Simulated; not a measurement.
NbN (P6_3/mmc), axial (c/a) deformation path

Computed with an electronic-structure code, DFT PBEsol, scalar-relativistic, plane waves, PAW. Cutoff 420 eV, Γ-centred 21×21×10 k-points, Gaussian smearing of 0.15 eV. No spin polarisation. Energies are free energies at this smearing, counted from the undisturbed cell; pressure is positive in compression.

The starting cell (as given, not relaxed at this level; it stands at -3.7 GPa; this form isn't the usual structure):

```
Nb N
1.0
     2.96700    0.00000    0.00000
    -1.48350    2.56950    0.00000
     0.00000    0.00000    5.53800
Nb N
2 2
Cartesian
  0.0000 1.7130 1.3845
  1.4835 0.8565 4.1535
  0.0000 0.0000 0.0000
  0.0000 0.0000 2.7690
```

At fixed volume and fractional coordinates, lengths along (0.000, 0.000, 1.000) are scaled against those across it; ρ is that ratio over its starting value. The cell is metallic on the mesh throughout.

```
    ρ  ΔE (meV/atom)
0.850          235.0
0.920           64.1
1.000            0.0
1.100          101.8
1.200          364.0
```

**Question.** Predict the pressure (GPa) at each point.

**Answer.**
| ρ | pressure (GPa) |
| --- | --- |
| 0.850 | -0.9 |
| 0.920 | -3.0 |
| 1.000 | -3.7 |
| 1.100 | -2.7 |
| 1.200 | -0.5 |

Time and hardware: 5 of the runs behind this (PBEsol single point; inputs of 4 atoms) took 12 to 15 s of wall time each (median 14 s), on one thread (processor not recorded). Launch command: `dft run input.yaml --threads 1 --pin off --max-ram 1228MiB --backend cpu --events-out ev --progress --plain --runs-dir out`. The program was a development build.
